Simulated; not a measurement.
Two runs on TaAl3

The structure is an experimental refinement, used without relaxation.

First run: DFT, PBE, PAW with the program's default frozen-core files, scalar-relativistic.

Command: `dft run input.yaml --threads 1 --pin off --max-ram 4096MiB --backend cpu --events-out ev --progress --plain --runs-dir out` The run took 75 s on 1 thread of Arm Neoverse V2, on a shared host, peak memory 0.56 GiB.

```yaml
crystal:
  lattice:
    - [-1.9206, 1.9206, 4.2701]
    - [1.9206, -1.9206, 4.2701]
    - [1.9206, 1.9206, -4.2701]
  atoms:
    - { symbol: Ta, position: [0.5, 0.5, 0.0] }
    - { symbol: Al, position: [0.0, 0.0, 0.0] }
    - { symbol: Al, position: [0.75, 0.25, 0.5] }
    - { symbol: Al, position: [0.25, 0.75, 0.5] }
kpoints:
  mp_grid: { grid: [15, 15, 15] }
  band_path:
    path:
      - [0.0, 0.0, 0.0]
      - [0.0, 0.0, 0.5]
      - [0.25, 0.25, 0.25]
      - [0.0, 0.5, 0.0]
      - [0.0, 0.0, 0.0]
      - [0.5, 0.5, -0.5]
      - [0.3005752183, 0.6994247817, -0.3005752183]
      - [-0.3005752183, 0.3005752183, 0.3005752183]
      - [0.0, 0.0, 0.0]
    npoints: 14
scf:
  occupations: { method: fermi_dirac, width: 0.05 }
hamiltonian:
  xc: pbe
  pseudopotentials: { kind: paw }
output:
  forces: true
  stress: true
  eigenvalues: true
  efg: { contact_densities: true }
  populations: true
  bader: true
  dos: { projected: true, de: 0.2, e_range: [-14, 8] }
  write_density: true
  write_potential: true
  elf: true
  volumetric_format: npy
```

Result: converged; pressure 1.66 GPa; no gap on the k mesh; 6 SCF iterations.

Spin–orbit coupling is left out, though it moves levels of the heavy atoms by tenths of an eV or more.

The input is then changed:

```diff
@@ -28,4 +28,5 @@
   xc: pbe
   pseudopotentials: { kind: paw }
+  hubbard: { sites: [{ species: Ta, l: d, u_eff: 6.0 }], double_counting: fll }
 output:
   forces: true
@@ -34,9 +35,3 @@
   efg: { contact_densities: true }
   populations: true
-  bader: true
-  dos: { projected: true, de: 0.2, e_range: [-14, 8] }
-  write_density: true
-  write_potential: true
-  elf: true
-  volumetric_format: npy
```

What does the second run give?

It converged; pressure 3.50 GPa; no gap on the k mesh; 9 SCF iterations.

The results part of its log:

```
SCF 1 converged in 9 iterations: F = -11538.946157 eV  dr2 = 2.13e-8
  greatest PAW one-centre occupation: 0.999 electrons in one spin orbital (limit 2), on the Ta atom at site 0 (counted from 0), in its partial waves of l = 0
NSCF: frozen V_eff on 113 k-points
SCF converged after 9 iterations
Free energy (F): -11538.946157 eV
Harris-Foulkes:  -11538.946157 eV  (|F-HF|=1.92e-8)
Internal energy: -11538.943719 eV  (E = F + TS)
E sigma→0 (E₀):  -11538.944938 eV
Entropy (-TS):   -0.002438 eV (-0.609 meV/atom)
Fermi energy:    11.655648 eV
--- Per-component energies (eV) ---
  E_band       = -136.432006
  E_kinetic    = 439.777651
  E_local      = -960.197518  (includes V_loc(G=0)·N_el)
  E_nonlocal   = 46.368474
  E_hartree    = 378.254908
  E_xc         = -339.812121
  E_vxc        = -293.739393  (∫ρ·V_xc dr)
  E_hubbard    = 6.802135  (on-site DFT+U / exact-exchange correction)
  E_vhub       = 0.139892  (the Hubbard potential's part of the band-sum identity)
  E_paw        = -9799.794184  (= ΣΔE_a)
  E_vpaw       = -125.293255  (= ΣTr[D̂ρ^β])
  E_aug_tail   = 0.000148  (compensation charges beyond the density's cutoff)
  E_ewald      = -1310.343211
  E_smearing   = -0.002438  (= −TS)
  E_closure    = 0.000000  (closes the sum)
  Σ components = -11538.946157   (vs F -11538.946157, Δ=0.00e0)
--- Forces (eV/Å), atoms counted from 1 ---
  atom   1  Ta     0.00000000     0.00000000    -0.00000000
  atom   2  Al    -0.00000000    -0.00000000     0.00000000
  atom   3  Al    -0.00000000     0.00000000     0.00000000
  atom   4  Al     0.00000000    -0.00000000     0.00000000
  max |Σ_I F_I| component: 3.47e-18 eV/Å
--- Stress (GPa, compression-positive) ---
        4.194391       0.000000       0.000000
        0.000000       4.194391      -0.000000
        0.000000      -0.000000       2.120134
  P = ⅓ Tr σ = 3.5030 GPa (35.030 kbar)
--- PAW observables at the nuclei: V_zz in 10²¹ V/m², potentials from the cell's mean, atoms counted from 1 ---
  atom   1  Ta V_zz =   -16.636985   η = 0.0000   by run symmetry: allowed
            electrostatic potential = -14491.090039 V   contact ρ = 8154432.212758 e/Å³
  atom   2  Al V_zz =    +4.554203   η = 0.0000   by run symmetry: allowed
            electrostatic potential = -1235.334129 V   contact ρ = 10086.520981 e/Å³
  atom   3  Al V_zz =    -0.983865   η = 0.0000   by run symmetry: allowed
            electrostatic potential = -1235.359699 V   contact ρ = 10083.780438 e/Å³
  atom   4  Al V_zz =    -0.983865   η = 0.0000   by run symmetry: allowed
            electrostatic potential = -1235.359699 V   contact ρ = 10083.780438 e/Å³
--- Band table (eV; the first three rows and the last of 288) ---
  k-point 0: bands = ["-55.8349", "-22.4405", "-22.4405", "-22.3198", "0.8847", "8.2691", "8.8112", "9.4667", "9.4667", "10.1869", "11.3533", "13.1061", "13.1061", "13.5288", "13.7501"]
  k-point 1: bands = ["-55.8349", "-22.4426", "-22.4423", "-22.3196", "0.9859", "8.3568", "8.5458", "9.1903", "9.7556", "10.0478", "10.9175", "13.1613", "13.3531", "13.6272", "13.9153"]
  k-point 2: bands = ["-55.8348", "-22.4484", "-22.4471", "-22.3187", "1.2857", "8.1741", "8.5831", "8.6011", "9.7415", "9.9994", "10.1413", "13.2423", "13.4469", "13.9550", "14.7967"]
  k-point 287: bands = ["-55.8349", "-22.4430", "-22.4408", "-22.3247", "3.0167", "3.2471", "9.1779", "10.3172", "10.3279", "11.4892", "11.5419", "11.5727", "11.6645", "15.0580", "17.0464"]
Occupation matrices written to <dir>
--- Löwdin populations: 4 sites ---
  site symbol       q [e]
     0     Ta     12.8994
     1     Al      2.9304
     2     Al      3.0078
     3     Al      3.0078
  spilling = 0.007035 (of n_electrons = 22.000000)
```
